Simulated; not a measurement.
Wanted: the native input for a run.

```
Task                                : band structure
Functional                          : LDA
Potentials or basis                 : built-in PAW
Cutoff                              : 420 eV (not typed: the program's choice for these potentials)
k mesh                              : 9 × 9 × 5
Occupations                         : fermi-dirac, width 0.05 eV
Spin                                : no spin polarisation
Path                                : [["G", "Y", "F", "L", "I"], ["I1", "Z", "F1"], ["Y", "X1"], ["X", "G", "N"], ["M", "G"]]
Points for each segment of the path : 14
```

The system is CuO.

```
Cu O
1.0
     2.87950    0.00000    0.00000
     0.03907    2.87928    0.00000
     0.01750    0.01724    5.17634
Cu O
2 2
Direct
  0.00000 0.50000 0.00000
  0.50000 0.00000 0.50000
  0.99842 0.00167 0.74989
  0.00158 0.99833 0.25011
```

The cell comes from a database or a generator and needn't be the stable form of this composition.

The input as run:

input.yaml

```yaml
crystal:
  lattice:
    - [2.8795009639, 0.0, 0.0]
    - [0.039072758, 2.8792794796, 0.0]
    - [0.0174953863, 0.0172449008, 5.1763391994]
  atoms:
    - { symbol: Cu, position: [0.0, 0.5, 0.0] }
    - { symbol: Cu, position: [0.5, 0.0, 0.5] }
    - { symbol: O, position: [0.99842397, 0.00167178, 0.7498871] }
    - { symbol: O, position: [0.00157603, 0.99832822, 0.2501129] }
hamiltonian:
  xc: lda
  pseudopotentials: { kind: paw }
kpoints:
  mp_grid: { grid: [9, 9, 5] }
  band_path:
    path:
      - [[0.0, 0.0, 0.0], [0.5, 0.5, 0.0], [0.5009280546, 0.5009280546, 0.4940215567], [0.5, 0.5, 0.5], [0.5075950467, 0.4924049533, 0.5]]
      - [[0.4924049533, -0.4924049533, 0.5], [0.0, 0.0, 0.5], [0.4990719454, 0.4990719454, 0.5059784433]]
      - [[0.5, 0.5, 0.0], [0.5066808622, 0.4933191378, 0.0]]
      - [[0.4933191378, -0.4933191378, 0.0], [0.0, 0.0, 0.0], [0.5, 0.0, 0.0]]
      - [[0.5, 0.0, 0.5], [0.0, 0.0, 0.0]]
    npoints: 14
scf:
  occupations: { method: fermi_dirac, width: 0.05 }
  n_extra_bands: 10
output:
  forces: true
  stress: true
  eigenvalues: true
  fatbands: true
```

Potentials or basis: built-in PAW.

The run is started by

```console
$ dft run input.yaml --threads 2 --pin off --max-ram 5632MiB --backend cpu --events-out ev --progress --plain --runs-dir out
```

It gave:

| Quantity | Value |
| --- | --- |
| Pressure | -8.5 GPa |
| Largest force | 0.015 eV/Å |
| Band gap on the k mesh | none (metal or under the smearing width) |

Caveat: the pressure holds a Pulay correction of +0.9 GPa for the finite cutoff; the run has no spin polarisation; semilocal functionals often make such compounds metallic where correlation or magnetic order opens a gap, which also shifts bond lengths; the PAW data sets come from PBE, with cores solved anew for the run's functional, which leaves a small shift of forces and pressure.

Wall time 15 s on 2 threads of AMD EPYC 7R43 64-Core Processor (Zen 3), with other jobs on the host, peak memory 0.53 GiB.
